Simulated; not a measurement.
A run of the program is set up as follows.

Contents of input.yaml:

```yaml
crystal:
  lattice:
    - [2.714, 0.0, 0.0]
    - [-1.357, 2.3503929459, 0.0]
    - [0.0, 0.0, 4.41]
  atoms:
    - { symbol: Cr, position: [0.6666666667, 0.3333333333, 0.75], spin: 3.0 }
    - { symbol: Cr, position: [0.3333333333, 0.6666666667, 0.25], spin: 3.0 }
hamiltonian:
  xc: pbesol
  pseudopotentials: { kind: paw }
magnetization:
  spin_polarized: true
kpoints:
  mp_grid: { grid: [11, 11, 6] }
scf:
  occupations: { method: fermi_dirac, width: 0.05 }
output:
  forces: true
  stress: true
  eigenvalues: true
```

Potentials or basis: built-in PAW.

Run with:

```bash
$ dft run input.yaml --threads 2 --pin off --max-ram 5632MiB --backend cpu --events-out ev --progress --plain --runs-dir out
```

Q: Estimate the absolute moment.

A: 1.64 μB per cell.

Q: What does it give for the net moment?

A: 1.64 μB per cell.

Q: Predict the band gap on the k mesh.

A: None (metal or under the smearing width).

Stress tensor (GPa, compression positive):
```
-33.71   0.00   0.00
  0.00 -33.71   0.00
  0.00   0.00 -28.99
```

Caveat: the pressure on the cell as given is tens of GPa; the PAW data sets come from PBE, with cores solved anew for the run's functional, which leaves a small shift of forces and pressure.

Timing: the PBEsol single point behind this (2 atoms in its input) needed 3.9 s (wall time) on 2 threads of Intel Xeon Platinum 8259CL (Skylake/Cascade Lake), with a peak memory of 0.42 GiB. The host was shared with other jobs. The program was a development build.
